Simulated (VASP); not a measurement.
# HfB (Fm-3m) in VASP: a series of runs

The runs below take HfB through single point, with r2SCAN, revPBE, PBEsol, PBE.

Everything below comes from runs of VASP 6.6.1. Logs are shortened: lines on timing, memory, paths and dates and some standing lists are left out, and cuts for length are marked.

## (1) The structure

It takes space group Fm-3m (No. 225, cubic). Conventional cell: a = 4.620 Å, b = 4.620 Å, c = 4.620 Å, α = 90.00°, β = 90.00°, γ = 90.00°. Hf (site symmetry m-3m) has 6 B at 2.31 Å as nearest neighbours. B (site symmetry m-3m) has 6 Hf at 2.31 Å as nearest neighbours.

## (2) Single point, r2SCAN

Contents of POSCAR:

```
HfB
1.0
    0.0000000000      2.3100000000      2.3100000000
    2.3100000000      0.0000000000      2.3100000000
    2.3100000000      2.3100000000      0.0000000000
Hf B
1 1
Direct
    0.5000000000      0.5000000000      0.5000000000
    0.0000000000      0.0000000000      0.0000000000
```

Contents of INCAR.step1:

```
SYSTEM = HfB
PREC = Accurate ; ENCUT = 520
ISMEAR = 1 ; SIGMA = 0.1
LREAL = .FALSE. ; LASPH = .TRUE.
NELM = 60 ; NBANDS = 14
GGA = PE ; ALGO = Normal
EDIFF = 1E-4 ; LWAVE = .TRUE.
LCHARG = .FALSE.
```

Contents of INCAR.step2:

```
SYSTEM = HfB
PREC = Accurate ; ENCUT = 520
EDIFF = 1E-6 ; ISMEAR = 1
SIGMA = 0.1 ; LREAL = .FALSE.
LASPH = .TRUE. ; NELM = 60
ALGO = Normal ; ISIF = 2
LWAVE = .FALSE. ; LCHARG = .FALSE.
METAGGA = R2SCAN ; LMIXTAU = .TRUE.
NBANDS = 14 ; ISTART = 1
```

Contents of KPOINTS:

```
regular mesh
0
G
  5 5 5
  0 0 0
```

Potentials or basis: VASP PAW PBE potentials, release 64 (Hf_pv, B).

Command:

```console
> cat potpaw_PBE.64/Hf_pv/POTCAR potpaw_PBE.64/B/POTCAR > POTCAR
> cp INCAR.step1 INCAR
> mpirun -np 1 vasp_std > vasp.out
> cp INCAR.step2 INCAR
> mpirun -np 1 vasp_std > vasp.out
```

OUTCAR:

```text
SYSTEM = HfB
   PREC = Accurate
   ENCUT = 520
   EDIFF = 1E-6
   ISMEAR = 1
   LREAL = .FALSE.
   LASPH = .TRUE.
   NELM = 60
   ISIF = 2
   METAGGA = R2SCAN
   ISTART = 1

 ion  position               nearest neighbor table
   1  0.500  0.500  0.500-   2 2.31   2 2.31   2 2.31   2 2.31   2 2.31   2 2.31
   2  0.000  0.000  0.000-   1 2.31   1 2.31   1 2.31   1 2.31   1 2.31   1 2.31

  LATTYP: Found a face centered cubic cell.
 ALAT       =     4.6200000000

  Lattice vectors:

 A1 = (   0.0000000000,   2.3100000000,   2.3100000000)
 A2 = (   2.3100000000,   0.0000000000,   2.3100000000)
 A3 = (   2.3100000000,   2.3100000000,   0.0000000000)

Analysis of symmetry for initial positions (statically):
=====================================================================
 Subroutine PRICEL returns:
 Original cell was already a primitive cell.

 Routine SETGRP: Setting up the symmetry group for a
 face centered cubic supercell.

 Subroutine GETGRP returns: Found 48 space group operations
 (whereof 48 operations were pure point group operations)
 out of a pool of 48 trial point group operations.

The static configuration has the point symmetry O_h .

Analysis of symmetry for dynamics (positions and initial velocities):
=====================================================================
 Subroutine PRICEL returns:
 Original cell was already a primitive cell.

 Routine SETGRP: Setting up the symmetry group for a
 face centered cubic supercell.

 Subroutine GETGRP returns: Found 48 space group operations
 (whereof 48 operations were pure point group operations)
 out of a pool of 48 trial point group operations.

The dynamic configuration has the point symmetry O_h .

 Subroutine INISYM returns: Found 48 space group operations
 (whereof 48 operations are pure point group operations),
 and found     1 'primitive' translations

----------------------------------------------------------------------------------------

                                     Primitive cell

  volume of cell :      24.6528

  direct lattice vectors                    reciprocal lattice vectors
     0.000000000  2.310000000  2.310000000    -0.216450216  0.216450216  0.216450216
     2.310000000  0.000000000  2.310000000     0.216450216 -0.216450216  0.216450216
     2.310000000  2.310000000  0.000000000     0.216450216  0.216450216 -0.216450216

  length of vectors
     3.266833329  3.266833329  3.266833329     0.374902772  0.374902772  0.374902772

  position of ions in fractional coordinates (direct lattice)
     0.500000000  0.500000000  0.500000000
     0.000000000  0.000000000  0.000000000

  ion indices of the primitive-cell ions
   primitive index   ion index
                 1           1
                 2           2

----------------------------------------------------------------------------------------

 KPOINTS: regular mesh

Automatic generation of k-mesh.
 Grid dimensions read from file:
 generate k-points for:    5    5    5

 Generating k-lattice:

  Cartesian coordinates                     Fractional coordinates (reciprocal lattice)
    -0.043290043  0.043290043  0.043290043     0.200000000  0.000000000  0.000000000
     0.043290043 -0.043290043  0.043290043     0.000000000  0.200000000  0.000000000
     0.043290043  0.043290043 -0.043290043     0.000000000  0.000000000  0.200000000

  Length of vectors
     0.074980554  0.074980554  0.074980554

  Shift w.r.t. Gamma in fractional coordinates (k-lattice)
     0.000000000  0.000000000  0.000000000

 Subroutine IBZKPT returns following result:
 ===========================================

 Found     10 irreducible k-points:

 Following reciprocal coordinates:
            Coordinates               Weight
  0.000000  0.000000  0.000000      1.000000
  0.200000  0.000000  0.000000      8.000000
  0.400000  0.000000  0.000000      8.000000
  0.200000  0.200000  0.000000      6.000000
  0.400000  0.200000  0.000000     24.000000
 -0.400000  0.200000  0.000000     24.000000
 -0.200000  0.200000  0.000000     12.000000
  0.400000  0.400000  0.000000      6.000000
 -0.400000  0.400000  0.000000     12.000000
 -0.400000  0.400000  0.200000     24.000000
   k-points           NKPTS =     10   k-points in BZ     NKDIM =     10   number of bands    NBANDS=     14
   number of dos      NEDOS =    301   number of ions     NIONS =      2
   total plane-waves  NPLWV =  13824
   dimension x,y,z NGX =    24 NGY =   24 NGZ =   24
   dimension x,y,z NGXF=    48 NGYF=   48 NGZF=   48
   ions per type =               1   1
   NGX,Y,Z   is equivalent  to a cutoff of  12.21, 12.21, 12.21 a.u.
   NGXF,Y,Z  is equivalent  to a cutoff of  24.43, 24.43, 24.43 a.u.
 SYSTEM =  HfB
   PREC   = accura    normal or accurate (medium, high low for compatibility)
   ISTART =      1    job   : 0-new  1-cont  2-samecut
   ICHARG =      0    charge: 1-file 2-atom 10-const
   ISPIN  =      1    spin polarized calculation?
   LNONCOLLINEAR =      F non collinear calculations
   LSORBIT =      F    spin-orbit coupling
   LASPH  =      T    aspherical Exc in radial PAW
   ENCUT  =  520.0 eV  38.22 Ry    6.18 a.u.   6.07  6.07  6.07*2*pi/ulx,y,z
   NELM   =     60;   NELMIN=  2; NELMDL=  0     # of ELM steps
   EDIFF  = 0.1E-05   stopping-criterion for ELM
   LREAL  =      F    real-space projection
   EDIFFG = 0.1E-04   stopping-criterion for IOM
   NSW    =      0    number of steps for IOM
   IBRION =     -1    ionic relax: 0-MD 1-quasi-New 2-CG
   NFREE  =      0    steps in history (QN), initial steepest desc. (CG)
   ISIF   =      2    stress and relaxation
   ISYM   =      2    0-nonsym 1-usesym 2-fastsym
   POTIM  = 0.5000    time-step for ionic-motion
   TEBEG  =    0.0;   TEEND  =   0.0 temperature during run
   PSTRESS=    0.0 pullay stress
   NELECT =      13.0000    total number of electrons
   NUPDOWN=      -1.0000    fix difference up-down
   EMIN   =  10.00;   EMAX   =-10.00  energy-range for DOS
   EFERMI =   0.00;   METHOD = LEGACY
   ISMEAR =     1;   SIGMA  =   0.10  broadening in eV -4-tet -1-fermi 0-gaus
   EFERMI_NEDOS =   21; number of points for ismear=-14 and -15
   IALGO  =     38    algorithm
   IMIX   =      4    mixing-type and parameters
     AMIX     =   0.40;   BMIX     =  1.00
     AMIX_MAG =   1.60;   BMIX_MAG =  1.00
  volume/ion in A,a.u.               =      12.33        83.18
  Fermi-wavevector in a.u.,A,eV,Ry     =   1.322617  2.499383 23.800871  1.749315
  Thomas-Fermi vector in A             =   2.452285
   LORBIT       =      0    0 simple, 1 ext, 2 COOP (PROOUT), +10 PAW based schemes
   METAGGA = R2SCAN    functional components
   LHFCALC =     F    Hartree Fock is set to
   AEXX    =    0.0000 exact exchange contribution
   IVDW    =     0    specifies the selected vdW correction
   LEPSILON=     F    determine dielectric tensor
   LRPA    =     F    only Hartree local field effects (RPA)
 non-spin polarized calculation
 Methfessel and Paxton  Order N= 1 SIGMA  =   0.10
  energy-cutoff  :      520.00
  volume of cell :       24.65
 maximum number of plane-waves:       678
   NGX = 13   NGY = 13   NGZ = 13

 number of electron      13.0000002 magnetization

 Free energy of the ion-electron system (eV)
  ---------------------------------------------------
  ext. energy  EPLUGINS =         0.00000000
  ---------------------------------------------------
  free energy    TOTEN  =       -53.17497671 eV

  energy without entropy =      -53.16964977  energy(sigma->0) =      -53.17320106

 E-fermi :   5.2581     XC(G=0): -13.2335

 val. band max:        4.8087401149   @ k =   0.2000   0.0000   0.0000
 cond. band min:       5.2655278120   @ k =   0.4000   0.2000   0.0000
 fundamental gap:      0.4567876971
 Fermi energy:         5.2581205100

 k-point     1 :       0.0000    0.0000    0.0000
  band No.  band energies     occupation
      1     -24.3776      2.00000
      2     -24.3776      2.00000
      3     -24.3776      2.00000
      4      -5.1545      2.00000
      5       7.4856      0.00000
      6       7.4856      0.00000
      7       7.4856      0.00000
      8       9.2013      0.00000
      9       9.2013      0.00000
     10       9.2013      0.00000
     11       9.4176      0.00000
     12       9.4176      0.00000
     13      17.2696      0.00000
     14      18.8724      0.00000

 k-point     2 :       0.2000    0.0000    0.0000
  band No.  band energies     occupation
      1     -24.6526      2.00000
      2     -24.4047      2.00000
      3     -24.4047      2.00000
      4      -4.0145      2.00000
      5       4.8087      2.00000
      6       5.6040     -0.00001
      7       5.6040     -0.00001
      8       8.8193      0.00000
      9       8.8193      0.00000
     10      10.2449      0.00000
     11      14.0411      0.00000
     12      14.0411      0.00000
     13      19.2741      0.00000
     14      19.5033      0.00000

 k-point     3 :       0.4000    0.0000    0.0000
  band No.  band energies     occupation
      1     -25.0689      2.00000
      2     -24.4479      2.00000
      3     -24.4479      2.00000
      4      -1.3811      2.00000
      5       1.6474      2.00000
      6       3.8138      2.00000
      7       3.8138      2.00000
      8      11.3015      0.00000
      9      11.3015      0.00000
     10      11.8080      0.00000
     11      15.7927      0.00000
     12      18.8678      0.00000
     13      18.8678      0.00000
     14      19.2750      0.00000

 k-point     4 :       0.2000    0.2000    0.0000
  band No.  band energies     occupation
      1     -24.6306      2.00000
      2     -24.4703      2.00000
      3     -24.4703      2.00000
      4      -3.7166      2.00000
      5       3.8789      2.00000
      6       5.8960     -0.00000
      7       6.6888     -0.00000
      8       6.6888     -0.00000
      9      10.0346      0.00000
     10      11.9610      0.00000
     11      11.9610      0.00000
     12      15.2575      0.00000
     13      19.2749      0.00000
     14      20.7413      0.00000

 k-point     5 :       0.4000    0.2000    0.0000
  band No.  band energies     occupation
      1     -24.9350      2.00000
      2     -24.5534      2.00000
      3     -24.5255      2.00000
      4      -1.9267      2.00000
      5       2.2557      2.00000
      6       4.0794      2.00000
      7       5.2655      0.87501
      8       8.2097      0.00000
      9      11.8824      0.00000
     10      12.9922      0.00000
     11      14.7639      0.00000
     12      17.5112      0.00000
     13      19.2751      0.00000
     14      19.7889      0.00000

 k-point     6 :      -0.4000    0.2000    0.0000
  band No.  band energies     occupation
      1     -25.0331      2.00000
      2     -24.6518      2.00000
      3     -24.4948      2.00000
      4      -0.3351      2.00000
      5       0.9023      2.00000
      6       3.7105      2.00000
      7       4.0941      2.00000
      8      10.8943      0.00000
      9      11.4730      0.00000
     10      12.4953      0.00000
     11      16.7154      0.00000
     12      17.2830      0.00000
     13      18.5842      0.00000
     14      19.2751      0.00000

 k-point     7 :      -0.2000    0.2000    0.0000
  band No.  band energies     occupation
      1     -24.8441      2.00000
      2     -24.5825      2.00000
      3     -24.4201      2.00000
      4      -2.4152      2.00000
      5       2.9554      2.00000
      6       4.2723      2.00000
      7       4.3113      2.00000
      8       9.1966      0.00000
      9      11.6796      0.00000
     10      11.9482      0.00000
     11      13.7413      0.00000
     12      18.0880      0.00000
     13      18.7794      0.00000
     14      19.2751      0.00000

 k-point     8 :       0.4000    0.4000    0.0000
  band No.  band energies     occupation
      1     -25.0029      2.00000
      2     -24.6185      2.00000
      3     -24.6185      2.00000
      4      -2.1953      2.00000
      5       3.2176      2.00000
      6       4.2073      2.00000
      7       7.2193     -0.00000
      8       7.2193     -0.00000
      9      11.2344      0.00000
     10      13.5830      0.00000
     11      13.5830      0.00000
     12      16.7595      0.00000
     13      18.8011      0.00000
     14      19.2751      0.00000

 k-point     9 :      -0.4000    0.4000    0.0000
  band No.  band energies     occupation
      1     -24.9859      2.00000
      2     -24.7606      2.00000
      3     -24.6000      2.00000
      4      -1.6205      2.00000
      5       3.2322      2.00000
      6       3.7278      2.00000
      7       5.7718     -0.00000
      8       7.9010      0.00000
      9      12.6792      0.00000
     10      13.5074      0.00000
     11      14.2957      0.00000
     12      15.6106      0.00000
     13      19.2750      0.00000
     14      20.4173      0.00000

 k-point    10 :      -0.4000    0.4000    0.2000
  band No.  band energies     occupation
      1     -24.9363      2.00000
      2     -24.7611      2.00000
      3     -24.5900      2.00000
      4      -1.1363      2.00000
      5       2.4786      2.00000
      6       3.6531      2.00000
      7       4.5131      2.00000
      8       9.7658      0.00000
      9      11.7027      0.00000
     10      13.4972      0.00000
     11      13.9438      0.00000
     12      17.4454      0.00000
     13      19.2751      0.00000
     14      20.3279      0.00000

------------------------ aborting loop because EDIFF is reached ----------------------------------------

  FORCE on cell =-STRESS in cart. coord.  units (eV):
  Direction    XX          YY          ZZ          XY          YZ          ZX
  --------------------------------------------------------------------------------------
  -------------------------------------------------------------------------------------
  Total        4.6865319      4.6865319      4.6865319      0.0000000      0.0000000      0.0000000
  in kB      304.5763856    304.5763856    304.5763856      0.0000000      0.0000000      0.0000000
  external PRESSURE =     304.5763856 kB  Pullay stress =       0.0000000 kB

 VOLUME and BASIS-vectors are now :
 -----------------------------------------------------------------------------
  energy-cutoff  :      520.00
  volume of cell :       24.65
      direct lattice vectors                 reciprocal lattice vectors
     0.000000000  2.310000000  2.310000000    -0.216450216  0.216450216  0.216450216
     2.310000000  0.000000000  2.310000000     0.216450216 -0.216450216  0.216450216
     2.310000000  2.310000000  0.000000000     0.216450216  0.216450216 -0.216450216

 POSITION                                       TOTAL-FORCE (eV/Angst)
 -----------------------------------------------------------------------------------
      2.31000      2.31000      2.31000         0.000000      0.000000      0.000000
      0.00000      0.00000      0.00000        -0.000000     -0.000000     -0.000000
 -----------------------------------------------------------------------------------
    total drift:                                0.000000     -0.000000      0.000000

  FREE ENERGIE OF THE ION-ELECTRON SYSTEM (eV)
  ---------------------------------------------------
  free  energy   TOTEN  =       -53.1749767134 eV

  energy  without entropy=      -53.1696497669  energy(sigma->0) =      -53.17320106
```

Run time: 11 s. Hardware: 1 thread of Intel Xeon Platinum 8488C (Sapphire Rapids), shared host; peak memory 0.14 GiB.

What came out:

* Free energy: -53.1750 eV
* Pressure: 30.5 GPa
* Band gap on the k mesh: none (metal or under the smearing width)

Caveat: the k mesh is coarse (spacing up to 0.47 Å⁻¹), so the values aren't converged; the pressure on the cell as given is tens of GPa; the PAW data sets were made with another functional, which shifts forces and pressure a little. The run has no spin-orbit coupling, so splittings on Hf are missing.

## (3) Single point, revPBE

Contents of INCAR:

```
SYSTEM = HfB
PREC = Accurate ; ENCUT = 520
EDIFF = 1E-6 ; ISMEAR = 1
SIGMA = 0.1 ; LREAL = .False.
LASPH = .True. ; NELM = 80
ALGO = Fast ; ISIF = 2
LWAVE = .False. ; LCHARG = .True.
GGA = RE ; LELF = .True.
LVHAR = .True. ; NBANDS = 14
```

Contents of KPOINTS:

```
regular mesh
0
Gamma
  5 5 5
  0 0 0
```

POSCAR is that of step 2.

Potentials or basis: VASP PAW PBE potentials, release 64 (Hf_pv, B).

Command:

```console
> cat potpaw_PBE.64/Hf_pv/POTCAR potpaw_PBE.64/B/POTCAR > POTCAR
> mpirun -np 1 vasp_std > vasp.out
```

Run time: 3.7 s. Hardware: 1 thread of Intel Xeon Platinum 8488C (Sapphire Rapids), shared host; peak memory 0.13 GiB.

The run converged. Its results:

- Free energy: -16.5306 eV
- Pressure: 34.4 GPa
- Band gap on the k mesh: none (metal or under the smearing width)

Levels at points of the mesh, in eV from the Fermi level:
| k point | band 4 | band 5 | band 6 | band 7 | band 8 | band 9 |
| --- | --- | --- | --- | --- | --- | --- |
| (0.00, 0.00, 0.00) | -9.83 | 1.98 | 1.98 | 1.98 | 3.75 | 3.75 |

Caveat: the k mesh is coarse (spacing up to 0.47 Å⁻¹), so the values aren't converged; the pressure on the cell as given is tens of GPa; the PAW data sets were made with another functional, which shifts forces and pressure a little. The run has no spin-orbit coupling, so splittings on Hf are missing.

## (4) Single point, PBEsol

Contents of INCAR:

```
PREC = Accurate
ENCUT = 520
EDIFF = 1E-6
ISMEAR = 1
SIGMA = 0.1
LREAL = F
LASPH = T
NELM = 80
ALGO = Normal
ISIF = 2
LWAVE = F
LCHARG = T
GGA = PS
LELF = T
LVHAR = T
NBANDS = 14
```

Contents of KPOINTS:

```
regular mesh
0
Gamma
  5 5 5
```

POSCAR is that of step 3.

Command:

```console
> cat potpaw_PBE.64/Hf_pv/POTCAR potpaw_PBE.64/B/POTCAR > POTCAR
> mpirun -np 1 vasp_std > vasp.out
```

Run time: 3.3 s. Hardware: 1 thread of Intel Xeon Platinum 8488C (Sapphire Rapids), shared host; peak memory 0.14 GiB.

It converged, with:

| Property | Result |
| --- | --- |
| Free energy | -18.2201 eV |
| Pressure | 25.5 GPa |
| Band gap on the k mesh | none (metal or under the smearing width) |

Levels at points of the mesh, in eV from the Fermi level:
```tsv
k point	band 3	band 4	band 5	band 6	band 7	band 8	band 9	band 10
(0.00, 0.00, 0.00)	-28.50	-9.79	1.91	1.91	1.91	3.78	3.78	3.78
```

Caveat: the k mesh is coarse (spacing up to 0.47 Å⁻¹), so the values aren't converged; so large a pressure means that the cell lies far from this level's equilibrium, or that cutoff or potentials fall short; the potentials were made for another functional, which shifts forces and pressure.

(Part 1 of 2 ends here.)
